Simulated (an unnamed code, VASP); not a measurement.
## Two plane-wave programs on TaAs

File INCAR:

```
ALGO     = Fast           # electronic algorithm
EDIFF    = 1E-6           # SCF threshold, eV
ENCUT    = 520            # plane-wave cutoff, eV
GGA      = PE             # functional
ISIF     = 2              # what is computed and relaxed
ISMEAR   = 0              # smearing method
LASPH    = True           # aspherical terms in the spheres
LCHARG   = False          # write CHGCAR
LREAL    = False          # projectors in reciprocal space
LWAVE    = False          # write WAVECAR
NBANDS   = 24             # bands
NELM     = 100            # most SCF steps
PREC     = Accurate       # precision mode
SIGMA    = 0.1            # smearing width, eV
```

The input KPOINTS:

```
k-points
0
Gamma
  8 8 8
```

File POSCAR:

```
TaAs
1.0
   -1.7635749365      1.7635749365      6.1198131590
    1.7635749365     -1.7635749365      6.1198131590
    1.7635749365      1.7635749365     -6.1198131590
Ta As
2 2
Direct
    0.0000000000      0.0000000000      0.0000000000
    0.7500000000      0.2500000000      0.5000000000
    0.5000000000      0.5000000000      0.0000000000
    0.2500000000      0.7500000000      0.5000000000
```

Input for the unnamed code:

```yaml
crystal:
  lattice:
    - [-1.7635749365, 1.7635749365, 6.119813159]
    - [1.7635749365, -1.7635749365, 6.119813159]
    - [1.7635749365, 1.7635749365, -6.119813159]
  atoms:
    - { symbol: Ta, position: [0.0, 0.0, 0.0] }
    - { symbol: Ta, position: [0.75, 0.25, 0.5] }
    - { symbol: As, position: [0.5, 0.5, 0.0] }
    - { symbol: As, position: [0.25, 0.75, 0.5] }
basis:
  ecutwfc: 420
kpoints:
  mp_grid: { grid: [8, 8, 8] }
hamiltonian:
  xc: pbe
scf:
  occupations: { method: gaussian, width: 0.1 }
output:
  forces: true
  stress: true
  eigenvalues: true
```

Alike in both runs: task single point; functional PBE; k mesh 8 × 8 × 8; occupations gaussian, width 0.1 eV; no spin polarisation.

```csv
,VASP,unnamed code
version,VASP 6.6.1,unnamed code
potentials or method,"VASP PAW PBE potentials, release 64 (Ta_pv, As)","scalar-relativistic, plane waves, PAW"
plane-wave cutoff (eV),520,420
valence electrons in the cell,32,56
```

```csv
,VASP,unnamed code,unnamed code less VASP
gap on the k mesh at the Fermi level (eV),none,none,-
pressure (GPa),4.4,4.0,-0.36
largest component of the traceless stress (GPa),19.82,19.49,-0.334
```

A gap of «none» marks a metal or a gap that the smearing closes. The two sets of potentials don't hold the same shells in valence.

Spin-orbit coupling is left out, which matters for the levels of Ta.

Run times:

|  | unnamed code | VASP |
| --- | --- | --- |
| wall time | 19 s | not given |
| run on | 1 thread | 1 core |
| processor | not recorded | Intel Xeon 6975P-C (Granite Rapids) |
| launch command | `dft run input.yaml --threads 1 --pin off --max-ram 1331MiB --backend cpu --events-out ev --progress --plain --runs-dir out` | `mpirun -np 1 vasp_std > vasp.out` |

Each time is that of a single run on a shared host, so it is rough. A run may also have computed things that aren't shown. The unnamed code was a development build.
